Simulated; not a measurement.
**Compressing NaScSe2: a fit and a missing row**

NaScSe2, R-3m, a = 3.926 Å, c = 20.646 Å. The structure is a COD entry; whether it is the stable form wasn't checked. The program: r2SCAN, PAW, 500 eV, Γ-centred 9×9×9 mesh on 4 atoms, Gaussian smearing 0.02 eV; no spin polarisation. Shape and atoms are relaxed at each volume; pressure is positive in compression.

```
V (Å³/atom) P (GPa)
     21.588     3.31
     22.277        ?
     22.966     0.00
     23.655    -1.30
     24.344    -2.38
```

Q: Take V0 = 22.966 Å³/atom, fit the third-order Birch–Murnaghan form to the other rows, and predict the missing pressure.

A: With the Eulerian strain f = ½[(V0/V)^(2/3) − 1] and y = P/[3f(1 + 2f)^(5/2)], the form is the line y = B0 + 1.5 B0 (B0′ − 4) f. Rows (f, y): 0.02106, 47.3; -0.00976, 46.6; -0.01905, 45.9. Means f = -0.002583, y = 46.600; Σ(Δf)² = 0.0008817, ΣΔfΔy = 0.02808; the slope is their ratio. y = 46.68 + 31.85 f GPa, so B0 = 46.7 GPa and B0′ = 4 + 2 × (31.85)/(3 × 46.68) = 4.45. At V = 22.277, f = 0.01026, y = 47.01 and P = 1.52 GPa. The run gave 1.51 GPa, so the fit is 0.01 GPa too high, within twice the rms miss on the fitted rows (0.008 GPa).

Wall time of the runs with 4 atoms in the input, where recorded: r2SCAN fixed-volume relaxation (4 runs), 2 to 2.7 min each; r2SCAN cell relaxation, 2.5 min. They ran on one thread (processor not recorded). Each time covers all that its run computed. The program was a development build.
